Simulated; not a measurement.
WSeS, a slab with vacuum:

```
W Se S
1.0
     3.24783    0.00000    0.00000
    -1.62392    2.81270    0.00000
     0.00000    0.00000   22.77338
W Se S
2 2 2
Direct
  0.33333 0.66667 0.45132
  0.00000 0.00000 0.15055
  0.00000 0.00000 0.37720
  0.00000 0.00000 0.52538
  0.33333 0.66667 0.21810
  0.33333 0.66667 0.08305
```

Base run:

* Program: an electronic-structure code
* Functional: PBEsol
* Potentials or basis: built-in PAW
* Cutoff: 420 eV (not typed: the program's choice for these potentials)
* k mesh: 9 × 9 × 2
* Occupations: fermi-dirac, width 0.05 eV
* Spin: no spin polarisation
* Hubbard terms: W d U = 8 eV

Its results: band gap on the k mesh 0.05 eV, direct; largest force 0.143 eV/Å.

Question: The run is repeated on the same cell with these changes: hubbard terms from W d U = 8 eV to none; hubbard projectors from ortho-atomic (the default) to none. What comes out?

Answer: Band gap on the k mesh 0.79 eV, direct; largest force 0.124 eV/Å.

Caveats: spin-orbit coupling is left out, which moves the levels of the heavy elements; the PAW data sets come from PBE, with cores solved anew for the run's functional, which leaves a small shift of forces and pressure.

Wall-clock times with 6 atoms in the input: PBEsol+U band structure, 25 s; PBEsol band structure, 34 s. They ran on 2 threads of Intel Xeon 6975P-C (Granite Rapids). This isn't a like-for-like benchmark. The hosts were shared with other jobs. The program was a development build.
